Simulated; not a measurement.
**K$_{3}$BrO: what symmetry allows forces and stress to be**

```
K Br O
1.0
     5.05527    0.04386    0.00753
     0.04386    5.13312   -0.04386
     0.00753   -0.04386    5.05527
K Br O
3 1 1
Cartesian
  -0.0708 -0.0669 2.3702
  0.1850 2.5876 -0.1850
  2.6850 -0.0230 0.0783
  2.4222 2.8434 2.6406
  -0.1149 -0.2079 0.1149
```

Method: DFT PBE, scalar-relativistic, plane waves, PAW.

Plane waves to 420 eV, a k mesh through Γ of 6×6×6 on the computed 5-atom cell and Gaussian smearing (0.02 eV); no spin polarisation.

This distorted cell has space group Cm, with 2 operations.

Without a calculation: in which directions can each atom feel a force?

A force must be left unchanged by every operation that keeps its atom in place, so it lies in the space that those operations leave fixed. Atoms that the group maps onto each other feel forces of one size.
```tsv
atom	site symmetry	operations at the site	equivalent to atom	allowed force (Cartesian)
K1	1	1	1	any direction
K2	m	2	2	in the plane normal to (0.71, 0.00, 0.71)
K3	1	1	1	any direction
Br4	m	2	4	in the plane normal to (0.71, 0.00, 0.71)
O5	m	2	5	in the plane normal to (0.71, 0.00, 0.71)
```

That leaves 9 independent force components of 15, tied by 2 conditions that the forces sum to zero, so 7 remain. A relaxation in this cell that keeps the symmetry moves the atoms in these directions alone.

And the stress tensor?

It must be invariant under the point group, which leaves 4 independent components: xx = zz. Further linear relations between components hold in this frame.

Do the computed values obey this?

Yes. Forces (eV/Å):
```
K1   0.137  0.195  1.444
K2  -0.049 -0.681  0.049
K3  -1.444  0.195 -0.137
Br4  0.260 -0.359 -0.260
O5   1.096  0.650 -1.096
```

Stress (GPa, compression positive, xx yy zz yz xz xy): 5.71 2.87 5.71 0.63 -0.15 -0.63. The program imposes the same operations on density, forces and stress, so this confirms the analysis and is no independent test of the calculation.

The PBE single point behind this (5 atoms in its input) needed 19 s of wall time on one thread (processor not recorded). The program was a development build.
